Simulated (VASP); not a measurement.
# HfS2 (P-3m1) in VASP: further runs, part 3 of 3

VASP 6.6.1.

## 6. Optical spectrum, PBE

INCAR reads:

```
SYSTEM = HfS2
PREC = Accurate ; ENCUT = 520
EDIFF = 1E-6 ; ISMEAR = 0
SIGMA = 0.03 ; LREAL = .False.
LASPH = .True. ; NELM = 80
ALGO = Fast ; ISIF = 2
LWAVE = .False. ; LCHARG = .False.
GGA = PE ; LOPTICS = .True.
NBANDS = 43 ; NEDOS = 2000
CSHIFT = 0.1 ; KPAR = 2
```

KPOINTS reads:

```
regular mesh
0
Gamma
  9 9 5
  0 0 0
```

POSCAR reads:

```
HfS2                                    
1.0
    3.5993616611      0.0000000000      0.0000000000
   -1.7996808305      3.1171386359      0.0000000000
    0.0000000000      0.0000000000      5.7653282256
  Hf              S             
     1     2
Direct
     1.0000000000000000    0.0000000000000000    0.0000000000000000
     0.6666666699999979    0.3333333300000021    0.7478869556444414
     0.3333333300000021    0.6666666699999979    0.2521130443555586
```

Potentials or basis: VASP PAW PBE potentials, release 64 (Hf_pv, S).

On the command line:

```bash
$ cat potpaw_PBE.64/Hf_pv/POTCAR potpaw_PBE.64/S/POTCAR > POTCAR
$ mpirun -np 2 vasp_std > vasp.out
```

OUTCAR:

```text
SYSTEM = HfS2
   PREC = Accurate
   ENCUT = 520
   EDIFF = 1E-6
   ISMEAR = 0
   LREAL = .False.
   LASPH = .True.
   NELM = 80
   ISIF = 2
   GGA = PE

 ion  position               nearest neighbor table
   1  0.000  0.000  0.000-   2 2.54   3 2.54   3 2.54   2 2.54   2 2.54   3 2.54
   2  0.667  0.333  0.748-   1 2.54   1 2.54   1 2.54
   3  0.333  0.667  0.252-   1 2.54   1 2.54   1 2.54

  LATTYP: Found a hexagonal cell.
 ALAT       =     3.5993616611
 C/A-ratio  =     1.6017640816

  Lattice vectors:

 A1 = (   3.5993616611,   0.0000000000,   0.0000000000)
 A2 = (  -1.7996808305,   3.1171386359,   0.0000000000)
 A3 = (   0.0000000000,   0.0000000000,   5.7653282256)

Analysis of symmetry for initial positions (statically):
=====================================================================
 Subroutine PRICEL returns:
 Original cell was already a primitive cell.

 Routine SETGRP: Setting up the symmetry group for a
 hexagonal supercell.

 Subroutine GETGRP returns: Found 12 space group operations
 (whereof 12 operations were pure point group operations)
 out of a pool of 24 trial point group operations.

The static configuration has the point symmetry D_3d.

Analysis of symmetry for dynamics (positions and initial velocities):
=====================================================================
 Subroutine PRICEL returns:
 Original cell was already a primitive cell.

 Routine SETGRP: Setting up the symmetry group for a
 hexagonal supercell.

 Subroutine GETGRP returns: Found 12 space group operations
 (whereof 12 operations were pure point group operations)
 out of a pool of 24 trial point group operations.

The dynamic configuration has the point symmetry D_3d.

 Subroutine INISYM returns: Found 12 space group operations
 (whereof 12 operations are pure point group operations),
 and found     1 'primitive' translations

----------------------------------------------------------------------------------------

                                     Primitive cell

  volume of cell :      64.6853

  direct lattice vectors                    reciprocal lattice vectors
     3.599361661  0.000000000  0.000000000     0.277827041  0.160403517  0.000000000
    -1.799680831  3.117138636  0.000000000     0.000000000  0.320807034  0.000000000
     0.000000000  0.000000000  5.765328226     0.000000000  0.000000000  0.173450662

  length of vectors
     3.599361661  3.599361661  5.765328226     0.320807034  0.320807034  0.173450662

[... 134 lines left out ...]

 val. band max:        3.7412923702   @ k =   0.0000   0.0000   0.0000
 cond. band min:       4.6502366195   @ k =   0.0000   0.4444   0.4000
 fundamental gap:      0.9089442493
 Fermi energy:         3.8635743242

 k-point     1 :       0.0000    0.0000    0.0000
  band No.  band energies     occupation
      1     -27.0804      2.00000
      2     -26.9624      2.00000
      3     -26.9624      2.00000
      4      -9.5898      2.00000
      5      -7.7693      2.00000
      6      -1.3305      2.00000
[... 613 lines left out ...]
     22      15.6046      0.00000
     23      16.2017      0.00000

 [... further k-points ...]

 [bands above 23 left out]

------------------------ aborting loop because EDIFF is reached ----------------------------------------

  FORCE on cell =-STRESS in cart. coord.  units (eV):
  Direction    XX          YY          ZZ          XY          YZ          ZX
  --------------------------------------------------------------------------------------
  -------------------------------------------------------------------------------------
  Total        1.0859536      1.0859536      1.1294683      0.0000000      0.0000000      0.0000000
  in kB       26.8977660     26.8977660     27.9755730      0.0000000      0.0000000      0.0000000
  external PRESSURE =      27.2570350 kB  Pullay stress =       0.0000000 kB

 VOLUME and BASIS-vectors are now :
 -----------------------------------------------------------------------------
  energy-cutoff  :      520.00
  volume of cell :       64.69
      direct lattice vectors                 reciprocal lattice vectors
     3.599361661  0.000000000  0.000000000     0.277827041  0.160403517  0.000000000
    -1.799680831  3.117138636  0.000000000     0.000000000  0.320807034  0.000000000
     0.000000000  0.000000000  5.765328226     0.000000000  0.000000000  0.173450662

 POSITION                                       TOTAL-FORCE (eV/Angst)
 -----------------------------------------------------------------------------------
      0.00000      0.00000      0.00000         0.000000      0.000000      0.000000
      1.79968      1.03905      4.31181        -0.000000      0.000000      0.010702
     -0.00000      2.07809      1.45351         0.000000     -0.000000     -0.010702
 -----------------------------------------------------------------------------------
    total drift:                               -0.000000     -0.000000     -0.000000

  FREE ENERGIE OF THE ION-ELECTRON SYSTEM (eV)
  ---------------------------------------------------
  free  energy   TOTEN  =       -22.8602806019 eV

  energy  without entropy=      -22.8602806019  energy(sigma->0) =      -22.86028060

 electrical conductivity sigma (Mega S m-1) (frequency dependency in vasprun.xml)
  --------------------------------------------------------------------------------------
       0.000       0.000      -0.000
       0.000       0.000       0.000
       0.000       0.000       0.000

  frequency dependent IMAGINARY DIELECTRIC FUNCTION (independent particle, no local field effects) density-density
     E(ev)      X         Y         Z        XY        YZ        ZX
  --------------------------------------------------------------------------------------------------------------
     0.00000     0.00000     0.00000     0.00000     0.00000     0.00000     0.00000
     0.73658     0.19794     0.19794     0.10022     0.00000    -0.00000     0.00000
     1.47315     0.87428     0.87428     0.54844     0.00000    -0.00000     0.00000
     2.20973    15.38421    15.38421     4.00704     0.00000    -0.00000    -0.00000
     2.94630     6.26568     6.26568     2.60669     0.00000    -0.00000     0.00000
     3.68288     6.91127     6.91127     5.92232     0.00000    -0.00000     0.00000
[... 92 lines left out ...]
    72.18435     0.00036     0.00036     0.00036     0.00000    -0.00000    -0.00000
    72.92093     0.00034     0.00034     0.00034     0.00000    -0.00000    -0.00000

  frequency dependent      REAL DIELECTRIC FUNCTION (independent particle, no local field effects) density-density
     E(ev)        X           Y           Z          XY          YZ          ZX
  --------------------------------------------------------------------------------------------------------------
     0.00000    11.72657    11.72657     8.28805     0.00000    -0.00000     0.00000
     0.73658    12.38482    12.38482     8.61883     0.00000    -0.00000     0.00000
     1.47315    15.52701    15.52701    10.32793     0.00000    -0.00000     0.00000
     2.20973    20.41750    20.41750    11.03232     0.00000    -0.00000     0.00000
     2.94630    -0.12316    -0.12316     4.94597    -0.00000    -0.00000    -0.00000
     3.68288     1.17033     1.17033     6.85101     0.00000    -0.00000    -0.00000
[... 92 lines left out ...]
    72.18435     0.89251     0.89251     0.89251    -0.00000     0.00000     0.00000
    72.92093     0.89510     0.89510     0.89510    -0.00000     0.00000     0.00000

  frequency dependent IMAGINARY DIELECTRIC FUNCTION (independent particle, no local field effects) current-current
     E(ev)      X         Y         Z        XY        YZ        ZX
  --------------------------------------------------------------------------------------------------------------
     0.00000    58.22379    58.22379    39.56449     0.00000    -0.00000     0.00000
     0.73658     3.28676     3.28676     2.16770     0.00000    -0.00000     0.00000
     1.47315     2.84491     2.84491     1.81423     0.00000    -0.00000     0.00000
     2.20973    17.12523    17.12523     4.91519     0.00000    -0.00000    -0.00000
     2.94630     6.17933     6.17933     2.86958     0.00000    -0.00000     0.00000
     3.68288     6.91122     6.91122     6.23606     0.00000    -0.00000     0.00000
[... 92 lines left out ...]
    72.18435     0.00006     0.00006     0.00006     0.00000    -0.00000    -0.00000
    72.92093     0.00006     0.00006     0.00006     0.00000    -0.00000    -0.00000

  frequency dependent      REAL DIELECTRIC FUNCTION (independent particle, no local field effects) current-current
     E(ev)        X           Y           Z          XY          YZ          ZX
  --------------------------------------------------------------------------------------------------------------
     0.00000    11.67549    11.67549     8.26251     0.00000    -0.00000     0.00000
     0.73658    12.32258    12.32258     8.58737     0.00000    -0.00000     0.00000
     1.47315    15.39808    15.39808    10.24838     0.00000    -0.00000     0.00000
     2.20973    19.01075    19.01075    10.66774     0.00000    -0.00000    -0.00000
     2.94630    -0.52668    -0.52668     4.77563    -0.00000     0.00000    -0.00000
     3.68288     0.79892     0.79892     6.52646    -0.00000    -0.00000    -0.00000
[... 92 lines left out ...]
    72.18435     0.89253     0.89253     0.89252    -0.00000     0.00000     0.00000
    72.92093     0.89512     0.89512     0.89512    -0.00000     0.00000     0.00000
```

Wall time 68 s (2 MPI ranks of AMD EPYC 7R13 (Zen 3), shared host); peak memory 0.31 GiB.

What came out:

```yaml
Free_energy: -22.8603 eV
Pressure: 2.7 GPa
Largest_force: 0.011 eV/Å
Band_gap_on_the_k_mesh: 0.91 eV, indirect (least direct gap 1.86 eV)
```

Forces in eV/Å, atoms in the order of the input:
```
Hf   0.000  0.000  0.000
S    0.000  0.000  0.011
S    0.000  0.000 -0.011
```

Levels at points of the mesh, in eV from the valence-band top:
| k point | band 8 | band 9 | band 10 | band 11 | band 12 | band 13 | band 14 | band 15 |
| --- | --- | --- | --- | --- | --- | --- | --- | --- |
| (0.00, 0.00, 0.00) | -2.88 | -0.16 | -0.16 | 0.00 | 1.89 | 1.89 | 2.44 | 5.22 |

Dielectric function (mean over the directions given):
```csv
energy (eV),real part,imaginary part
0.29,10.66,0.06
0.74,11.13,0.17
1.25,12.55,0.44
1.77,17.09,2.77
2.28,17.54,14.33
2.80,-1.53,7.87
3.31,5.51,6.11
3.76,2.62,5.70
4.27,4.87,3.66
4.79,6.67,4.61
5.30,7.29,7.22
5.82,3.96,8.29
6.33,2.88,10.47
6.85,1.25,7.31
7.29,-0.42,7.13
7.81,0.09,6.46
8.32,-0.28,5.48
8.84,-1.35,5.75
9.35,-1.70,4.58
9.87,-1.90,3.67
10.31,-1.77,2.83
10.83,-1.33,2.51
11.34,-1.37,2.01
11.86,-0.75,2.28
12.37,-0.29,2.26
12.89,-0.69,2.25
13.41,-0.45,1.97
13.85,-0.67,2.03
14.36,-1.04,1.70
14.88,-0.78,1.54
15.39,-0.92,1.32
15.91,-0.89,0.88
16.43,-0.71,0.75
16.87,-0.70,0.67
17.38,-0.52,0.47
17.90,-0.40,0.43
18.41,-0.28,0.30
18.93,-0.13,0.29
19.45,-0.04,0.24
19.96,0.05,0.20
```

Caveat: spectra need much finer meshes, so this one isn't converged; independent-particle spectra lack excitons; spin-orbit coupling is left out, which moves the levels of the heavy elements; an odd mesh through Γ misses points on the zone boundary, where band edges often lie; this functional lacks dispersion, which binds the layers, so the pressure and a relaxed spacing across them are unreliable.

## 7. Overview

```tsv
task	level	spin	k mesh	monkhorst-Pack mesh	gap on the mesh (eV)	pressure (GPa)	largest force (eV/Å)
band structure	r2SCAN	off	9 × 9 × 5	-	1.23	1.5	0.21
band structure	PBE	SOC, no magnetisation	6 × 6 × 4	-	-	2.8	0.02
band structure	TB-mBJ	SOC, no magnetisation	6 × 6 × 4	-	-	-	-
dielectric tensor	PBE	off	15 × 15 × 7	no	0.89	-	-
optical spectrum	PBE	off	9 × 9 × 5	-	0.91	2.7	0.01
```

Alike in all rows: potentials or basis VASP PAW PBE potentials, release 64 (Hf_pv, S); cell as given; cutoff (eV) 520; smearing gaussian 0.03 eV.

On the cell as given the gap runs from 0.89 eV (PBE) to 1.19 eV (r2SCAN); the meshes differ, which moves gaps too. The pressure there spans 1.5 GPa (r2SCAN) to 2.8 GPa (PBE); a positive pressure means that this level wants a larger cell, a negative one a smaller.

Caveats: spin-orbit coupling is left out, which moves the levels of the heavy elements (some runs); this functional lacks dispersion, which binds the layers, so the pressure and a relaxed spacing across them are unreliable (some runs); the PAW data sets were made with another functional, which shifts forces and pressure a little (some runs); an odd mesh through Γ misses points on the zone boundary, where band edges often lie (some runs); spectra need much finer meshes, so this one isn't converged (some runs); independent-particle spectra lack excitons (some runs).

Total energies depend on the potentials used, so only differences within one code and one set of settings carry meaning.

## 8. How close it comes

Step 2. A measured gap of HfS2 is 1.96 eV (indirect; quoted in “Stress-Tuned Optical Transitions in Layered 1T-MX2 (M=Hf, Zr, Sn; X=S, Se) Crystals”, 2022, pmc:9565717); the calculated 1.19 eV misses it by -0.77 eV. Spin-orbit coupling on Hf is left out. The value is that of r2SCAN, without temperature or zero-point motion. The cell is a database's relaxed one, not the measured one, which moves gaps too.

Step 5. The gap isn't set beside the measured one, since this odd mesh misses points on the zone boundary.

Step 6. The gap isn't set beside the measured one, since this odd mesh misses points on the zone boundary.
